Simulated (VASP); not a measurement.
# MgH2O2 (P-3) in VASP: single point with PBE

Aim: the single point of MgH2O2 with PBE.

All numbers are computed with VASP 6.6.1; they aren't measurements. Logs are shortened: lines on timing, memory, paths and dates and some standing lists are left out, and cuts for length are marked.

### 1 The undisturbed crystal

It takes space group P-3 (No. 147, trigonal). The conventional cell has a = 5.350 Å, b = 5.350 Å, c = 4.401 Å, α = 90.00°, β = 90.00°, γ = 120.00°. Mg (site symmetry -3) is surrounded by 6 O at 2.07 Å. Around Mg (site symmetry 3) lie 6 O at 2.02 to 2.12 Å. H (site symmetry 1) has 1 O at 0.98 Å as nearest neighbours. O (site symmetry 1) has 1 H at 0.98 Å as nearest neighbours.

Measurements of this composition are mostly on another form, of space group No. 164.

### 2 Single point, PBE (ions relaxed at fixed cell)

Input file INCAR:

```
SYSTEM = MgH2O2
PREC = Accurate
ENCUT = 520
EDIFF = 1E-7
ISMEAR = -1
SIGMA = 0.02
LREAL = Auto
LASPH = .True.
NELM = 80
ALGO = Fast
ISIF = 2
LWAVE = .False.
LCHARG = .False.
GGA = PE
NBANDS = 37
```

Input file KPOINTS:

```
Automatic mesh
0
Gamma
  5 5 6
  0 0 0
```

Input file POSCAR:

```
MgH2O2
1.0
    5.3498000000      0.0000000000      0.0000000000
   -2.6749000000      4.6330627052      0.0000000000
    0.0000000000      0.0000000000      4.4014000000
Mg H O
3 6 6
Direct
    0.0000000000      0.0000000000      0.0000000000
    0.3333333333      0.6666666667     -0.0173166998
    0.6666666667      0.3333333333      1.0173166998
    0.2992127110      0.3630766387      0.4496159236
    0.6369233613      0.9361360723      0.4496159236
    0.0638639277      0.7007872890      0.4496159236
    0.7007872890      0.6369233613      0.5503840764
    0.3630766387      0.0638639277      0.5503840764
    0.9361360723      0.2992127110      0.5503840764
    0.3305669909      0.3360828563      0.2376801811
    0.6639171437      0.9944841346      0.2376801811
    0.0055158654      0.6694330091      0.2376801811
    0.6694330091      0.6639171437      0.7623198189
    0.3360828563      0.0055158654      0.7623198189
    0.9944841346      0.3305669909      0.7623198189
```

Potentials or basis: VASP PAW PBE potentials, release 64 (Mg, H, O).

Command:

```console
$ cat potpaw_PBE.64/Mg/POTCAR potpaw_PBE.64/H/POTCAR potpaw_PBE.64/O/POTCAR > POTCAR
$ mpirun -np 1 vasp_std > vasp.out
```

OUTCAR:

```text
SYSTEM = MgH2O2
   PREC = Accurate
   ENCUT = 520
   EDIFF = 1E-7
   ISMEAR = -1
   LREAL = Auto
   LASPH = .True.
   NELM = 80
   ISIF = 2
   GGA = PE

 ion  position               nearest neighbor table
   1  0.000  0.000  0.000-  11 2.07  14 2.07  12 2.07  15 2.07  10 2.07  13 2.07   2 3.09   3 3.09
                             3 3.09   2 3.09   3 3.09   2 3.09
   2  0.333  0.667  0.983-  14 2.05  15 2.05  13 2.05  12 2.09  11 2.09  10 2.09   1 3.09   1 3.09
                             1 3.09   3 3.09   3 3.09   3 3.09
   3  0.667  0.333  0.017-  11 2.05  12 2.05  10 2.05  15 2.09  14 2.09  13 2.09   1 3.09   1 3.09
                             1 3.09   2 3.09   2 3.09   2 3.09
   4  0.299  0.363  0.450-  10 0.97
   5  0.637  0.936  0.450-  11 0.97
   6  0.064  0.701  0.450-  12 0.97
   7  0.701  0.637  0.550-  13 0.97
   8  0.363  0.064  0.550-  14 0.97
   9  0.936  0.299  0.550-  15 0.97
  10  0.331  0.336  0.238-   4 0.97   3 2.05   1 2.07   2 2.09
  11  0.664  0.994  0.238-   5 0.97   3 2.05   1 2.07   2 2.09
  12  0.006  0.669  0.238-   6 0.97   3 2.05   1 2.07   2 2.09
  13  0.669  0.664  0.762-   7 0.97   2 2.05   1 2.07   3 2.09
  14  0.336  0.006  0.762-   8 0.97   2 2.05   1 2.07   3 2.09
  15  0.994  0.331  0.762-   9 0.97   2 2.05   1 2.07   3 2.09

  LATTYP: Found a hexagonal cell.
 ALAT       =     5.3498000000
 C/A-ratio  =     0.8227223448

  Lattice vectors:

 A1 = (   5.3498000000,   0.0000000000,   0.0000000000)
 A2 = (  -2.6749000000,   4.6330627052,   0.0000000000)
 A3 = (   0.0000000000,   0.0000000000,   4.4014000000)

Analysis of symmetry for initial positions (statically):
=====================================================================
 Subroutine PRICEL returns:
 Original cell was already a primitive cell.

 Routine SETGRP: Setting up the symmetry group for a
 hexagonal supercell.

 Subroutine GETGRP returns: Found  6 space group operations
 (whereof  6 operations were pure point group operations)
 out of a pool of 24 trial point group operations.

The static configuration has the point symmetry S_6 .

Analysis of symmetry for dynamics (positions and initial velocities):
=====================================================================
 Subroutine PRICEL returns:
 Original cell was already a primitive cell.

 Routine SETGRP: Setting up the symmetry group for a
 hexagonal supercell.

 Subroutine GETGRP returns: Found  6 space group operations
 (whereof  6 operations were pure point group operations)
 out of a pool of 24 trial point group operations.

The dynamic configuration has the point symmetry S_6 .

 Subroutine INISYM returns: Found  6 space group operations
 (whereof  6 operations are pure point group operations),
 and found     1 'primitive' translations

----------------------------------------------------------------------------------------

                                     Primitive cell

  volume of cell :     109.0929

  direct lattice vectors                    reciprocal lattice vectors
     5.349800000  0.000000000  0.000000000     0.186922876  0.107919973  0.000000000
    -2.674900000  4.633062705  0.000000000     0.000000000  0.215839945  0.000000000
     0.000000000  0.000000000  4.401400000     0.000000000  0.000000000  0.227200436

  length of vectors
     5.349800000  5.349800000  4.401400000     0.215839945  0.215839945  0.227200436

  position of ions in fractional coordinates (direct lattice)
     0.000000000  0.000000000  0.000000000
     0.333333333  0.666666667  0.982683300
     0.666666667  0.333333333  0.017316700
     0.299212711  0.363076639  0.449615924
     0.636923361  0.936136072  0.449615924
     0.063863928  0.700787289  0.449615924
     0.700787289  0.636923361  0.550384076
     0.363076639  0.063863928  0.550384076
     0.936136072  0.299212711  0.550384076
     0.330566991  0.336082856  0.237680181
     0.663917144  0.994484135  0.237680181
[... 29 lines left out ...]
 generate k-points for:    5    5    6

 Generating k-lattice:

  Cartesian coordinates                     Fractional coordinates (reciprocal lattice)
     0.037384575  0.021583995  0.000000000     0.200000000  0.000000000  0.000000000
     0.000000000  0.043167989  0.000000000     0.000000000  0.200000000  0.000000000
     0.000000000  0.000000000  0.037866739     0.000000000  0.000000000  0.166666667

  Length of vectors
     0.043167989  0.043167989  0.037866739

  Shift w.r.t. Gamma in fractional coordinates (k-lattice)
     0.000000000  0.000000000  0.000000000

 Subroutine IBZKPT returns following result:
 ===========================================

 Found     28 irreducible k-points:

 Following reciprocal coordinates:
            Coordinates               Weight
  0.000000  0.000000  0.000000      1.000000
  0.200000 -0.000000  0.000000      6.000000
  0.400000 -0.000000  0.000000      6.000000
  0.200000  0.200000  0.000000      6.000000
  0.400000  0.200000  0.000000      6.000000
  0.000000  0.000000  0.166667      2.000000
[... 16 lines left out ...]
 -0.200000 -0.400000  0.333333      6.000000
  0.000000  0.000000  0.500000      1.000000
 [... further k-points ...]
   k-points           NKPTS =     28   k-points in BZ     NKDIM =     28   number of bands    NBANDS=     37
   number of dos      NEDOS =    301   number of ions     NIONS =     15
   total plane-waves  NPLWV =  57600
   dimension x,y,z NGX =    40 NGY =   40 NGZ =   36
   dimension x,y,z NGXF=    80 NGYF=   80 NGZF=   72
   ions per type =               3   6   6
   NGX,Y,Z   is equivalent  to a cutoff of  12.43, 12.43, 13.60 a.u.
   NGXF,Y,Z  is equivalent  to a cutoff of  24.86, 24.86, 27.20 a.u.
 SYSTEM =  MgH2O2
   PREC   = accura    normal or accurate (medium, high low for compatibility)
   ISTART =      0    job   : 0-new  1-cont  2-samecut
   ICHARG =      2    charge: 1-file 2-atom 10-const
   ISPIN  =      1    spin polarized calculation?
   LNONCOLLINEAR =      F non collinear calculations
   LSORBIT =      F    spin-orbit coupling
   LASPH  =      T    aspherical Exc in radial PAW
   ENCUT  =  520.0 eV  38.22 Ry    6.18 a.u.   9.95  9.95  8.18*2*pi/ulx,y,z
   NELM   =     80;   NELMIN=  2; NELMDL= -5     # of ELM steps
   EDIFF  = 0.1E-06   stopping-criterion for ELM
   LREAL  =      T    real-space projection
   EDIFFG = 0.1E-05   stopping-criterion for IOM
   NSW    =      0    number of steps for IOM
   IBRION =     -1    ionic relax: 0-MD 1-quasi-New 2-CG
   NFREE  =      0    steps in history (QN), initial steepest desc. (CG)
   ISIF   =      2    stress and relaxation
   ISYM   =      2    0-nonsym 1-usesym 2-fastsym
   POTIM  = 0.5000    time-step for ionic-motion
   TEBEG  =    0.0;   TEEND  =   0.0 temperature during run
   PSTRESS=    0.0 pullay stress
   NELECT =      48.0000    total number of electrons
   NUPDOWN=      -1.0000    fix difference up-down
   EMIN   =  10.00;   EMAX   =-10.00  energy-range for DOS
   EFERMI =   0.00;   METHOD = LEGACY
   ISMEAR =    -1;   SIGMA  =   0.02  broadening in eV -4-tet -1-fermi 0-gaus
   EFERMI_NEDOS =   21; number of points for ismear=-14 and -15
   IALGO  =     68    algorithm
   IMIX   =      4    mixing-type and parameters
     AMIX     =   0.40;   BMIX     =  1.00
     AMIX_MAG =   1.60;   BMIX_MAG =  1.00
  volume/ion in A,a.u.               =       7.27        49.08
  Fermi-wavevector in a.u.,A,eV,Ry     =   1.245154  2.353000 21.094587  1.550408
  Thomas-Fermi vector in A             =   2.379389
   LORBIT       =      0    0 simple, 1 ext, 2 COOP (PROOUT), +10 PAW based schemes
   GGA     = PE    functional components
   LHFCALC =     F    Hartree Fock is set to
   AEXX    =    0.0000 exact exchange contribution
   IVDW    =     0    specifies the selected vdW correction
   LEPSILON=     F    determine dielectric tensor
   LRPA    =     F    only Hartree local field effects (RPA)
 non-spin polarized calculation
 RMM-DIIS sequential band-by-band and
  energy-cutoff  :      520.00
  volume of cell :      109.09
 maximum number of plane-waves:      2952
   NGX = 19   NGY = 19   NGZ = 17

 number of electron      47.9999984 magnetization

 Free energy of the ion-electron system (eV)
  ---------------------------------------------------
  ext. energy  EPLUGINS =         0.00000000
  ---------------------------------------------------
  free energy    TOTEN  =       -80.30844176 eV

  energy without entropy =      -80.30844176  energy(sigma->0) =      -80.30844176

 E-fermi :   1.5009     XC(G=0): -10.2408

 val. band max:        1.0628134222   @ k =   0.0000   0.0000   0.0000
 cond. band min:       6.0984163361   @ k =   0.0000   0.0000   0.0000
 fundamental gap:      5.0356029139
 Fermi energy:         1.5009367760

 k-point     1 :       0.0000    0.0000    0.0000
  band No.  band energies     occupation
      1     -17.5904      2.00000
      2     -16.2745      2.00000
      3     -16.2745      2.00000
      4     -16.2349      2.00000
      5     -16.2349      2.00000
      6     -15.8424      2.00000
[... 925 lines left out ...]
     35      14.5652      0.00000
     36      14.5671      0.00000

 [... further k-points ...]

 [bands above 36 left out]

------------------------ aborting loop because EDIFF is reached ----------------------------------------

  FORCE on cell =-STRESS in cart. coord.  units (eV):
  Direction    XX          YY          ZZ          XY          YZ          ZX
  --------------------------------------------------------------------------------------
  -------------------------------------------------------------------------------------
  Total        5.2883296      5.2883296      6.3791013     -0.0000000      0.0000000      0.0000000
  in kB       77.6662846     77.6662846     93.6857456     -0.0000006      0.0000000      0.0000000
  external PRESSURE =      83.0061049 kB  Pullay stress =       0.0000000 kB

 VOLUME and BASIS-vectors are now :
 -----------------------------------------------------------------------------
  energy-cutoff  :      520.00
  volume of cell :      109.09
      direct lattice vectors                 reciprocal lattice vectors
     5.349800000  0.000000000  0.000000000     0.186922876  0.107919973  0.000000000
    -2.674900000  4.633062705  0.000000000     0.000000000  0.215839945  0.000000000
     0.000000000  0.000000000  4.401400000     0.000000000  0.000000000  0.227200436

 POSITION                                       TOTAL-FORCE (eV/Angst)
 -----------------------------------------------------------------------------------
      0.00000      0.00000      0.00000         0.000000      0.000000     -0.000000
     -0.00000      3.08871      4.32518         0.000000      0.000000     -0.003506
      2.67490      1.54435      0.07622         0.000000     -0.000000      0.003506
      0.62953      1.68216      1.97894        -0.027642      0.011336      0.101390
      0.90334      4.33718      1.97894         0.004004     -0.029606      0.101390
     -1.53288      3.24679      1.97894         0.023638      0.018271      0.101390
      2.04537      2.95091      2.42246         0.027642     -0.011336     -0.101390
      1.77156      0.29589      2.42246        -0.004004      0.029606     -0.101390
      4.20778      1.38627      2.42246        -0.023638     -0.018271     -0.101390
      0.86948      1.55709      1.04613         0.030638     -0.016828     -0.120625
      0.89168      4.60751      1.04613        -0.000745      0.034947     -0.120625
     -1.76116      3.10153      1.04613        -0.029892     -0.018119     -0.120625
      1.80542      3.07597      3.35527        -0.030638      0.016828      0.120625
      1.78322      0.02556      3.35527         0.000745     -0.034947      0.120625
      4.43606      1.53154      3.35527         0.029892      0.018119      0.120625
 -----------------------------------------------------------------------------------
    total drift:                                0.000000      0.000000      0.000000

  FREE ENERGIE OF THE ION-ELECTRON SYSTEM (eV)
  ---------------------------------------------------
  free  energy   TOTEN  =       -80.3084417638 eV

  energy  without entropy=      -80.3084417638  energy(sigma->0) =      -80.30844176
```

It took 1.9 min on 1 thread of Intel Xeon 6975P-C (Granite Rapids), shared host; peak memory 0.27 GiB.

Results:

* Free energy: -80.3084 eV
* Pressure: 8.3 GPa
* Largest force: 0.126 eV/Å
* Band gap on the k mesh: 5.04 eV, direct

Forces in eV/Å, atoms in the order of the input:
```
Mg   0.000  0.000  0.000
Mg   0.000  0.000 -0.004
Mg   0.000  0.000  0.004
H   -0.028  0.011  0.101
H    0.004 -0.030  0.101
H    0.024  0.018  0.101
H    0.028 -0.011 -0.101
H   -0.004  0.030 -0.101
H   -0.024 -0.018 -0.101
O    0.031 -0.017 -0.121
O   -0.001  0.035 -0.121
O   -0.030 -0.018 -0.121
O   -0.031  0.017  0.121
O    0.001 -0.035  0.121
O    0.030  0.018  0.121
```

Stress tensor (GPa, compression positive):
```
7.77 0.00 0.00
0.00 7.77 0.00
0.00 0.00 9.37
```

Caveat: an odd mesh through Γ misses points on the zone boundary, where band edges often lie.
